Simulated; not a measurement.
# Perturbing K3CoN6O12

Base: an entry of the Crystallography Open Database (COD) whose atoms were relaxed with PBE, the cell held.

```yaml
crystal:
  lattice:
    - [0.00000, 5.23000, 5.23000]
    - [5.23000, 0.00000, 5.23000]
    - [5.23000, 5.23000, 0.00000]
  atoms:
    - { symbol: K, position: [0.25000, 0.25000, 0.25000] }
    - { symbol: K, position: [0.75000, 0.75000, 0.75000] }
    - { symbol: K, position: [0.50000, 0.50000, 0.50000] }
    - { symbol: Co, position: [0.00000, 0.00000, 0.00000] }
    - { symbol: N, position: [0.81402, 0.18598, 0.18598] }
    - { symbol: N, position: [0.18598, 0.81402, 0.81402] }
    - { symbol: N, position: [0.18598, 0.81402, 0.18598] }
    - { symbol: N, position: [0.81402, 0.18598, 0.81402] }
    - { symbol: N, position: [0.18598, 0.18598, 0.81402] }
    - { symbol: N, position: [0.81402, 0.81402, 0.18598] }
    - { symbol: O, position: [0.34857, 0.85738, 0.14262] }
    - { symbol: O, position: [0.85738, 0.34857, 0.65143] }
    - { symbol: O, position: [0.65143, 0.14262, 0.85738] }
    - { symbol: O, position: [0.14262, 0.65143, 0.34857] }
    - { symbol: O, position: [0.14262, 0.34857, 0.85738] }
    - { symbol: O, position: [0.65143, 0.85738, 0.34857] }
    - { symbol: O, position: [0.85738, 0.65143, 0.14262] }
    - { symbol: O, position: [0.34857, 0.14262, 0.65143] }
    - { symbol: O, position: [0.85738, 0.14262, 0.34857] }
    - { symbol: O, position: [0.34857, 0.65143, 0.85738] }
    - { symbol: O, position: [0.14262, 0.85738, 0.65143] }
    - { symbol: O, position: [0.65143, 0.34857, 0.14262] }
```

Atoms are numbered from 1 in the order listed; like atoms form one site, named after its first atom.

Level of theory: DFT, PBE, plane waves and PAW, scalar-relativistic, collinear spin, 420 eV cutoff, Γ-centred 4×4×4 k-points, Fermi–Dirac smearing 0.02 eV. Start moments as typed (μB): 4 on each Co, none on the rest. The program fits them to the shells of the files, so those used differ somewhat.

(1) Variant: xy engineering shear strain of +2 %, ions at fixed fractional positions. What happens to the gradients (10²¹ V/m²)?

## Answers

(1) 

| site | atoms | V_zz base | η base | V_zz variant | η variant |
| --- | --- | --- | --- | --- | --- |
| K1 | 1, 2 | 0.00 | – | -0.051 | 0.83 |
| K3 | 3 | 0.00 | – | -0.10 | 0.91 |
| Co | 4 | 0.00 | – | 0.27 | 0.95 |
| N5 | 5, 6 | -7.01 | 0.15 | -7.01 | 0.15 |
| N7 | 7, 8, 9, 10 | -7.01 | 0.15 | -7.00 | 0.15 |
| O11 | 11, 12, 13, 14, 15, … | -19.98 | 0.66 | -19.98 | 0.66 |
| O19 | 19, 21 | -19.98 | 0.66 | -20.1 | 0.69 |
| O20 | 20, 22 | -19.98 | 0.66 | -19.89 | 0.62 |

The largest change of V_zz is on Co, from 0.00 to 0.27. The whole tensor moves most on O20, by 0.62 along its most changed direction. The number of symmetry-distinct sites goes from 5 to 10.

The start moments die out, and the run ends without spin.
For the variant: With these PAW files V_zz is typically within 2 to 3 % of all-electron values, but misses above 10 % occur on Co. The atoms aren't relaxed in the changed cell (largest force 0.7 eV/Å).

Of two timed runs behind this (inputs of 22 atoms), the shorter needed 3.1 min of wall time and the longer 4.8 min, on one thread of Intel Xeon Platinum 8488C (Sapphire Rapids). Launch command: `dft run input.yaml --threads 1 --pin off --max-ram 3072MiB --backend cpu --events-out ev --progress --plain --runs-dir out`. The hosts were shared with other jobs. The program was a development build.
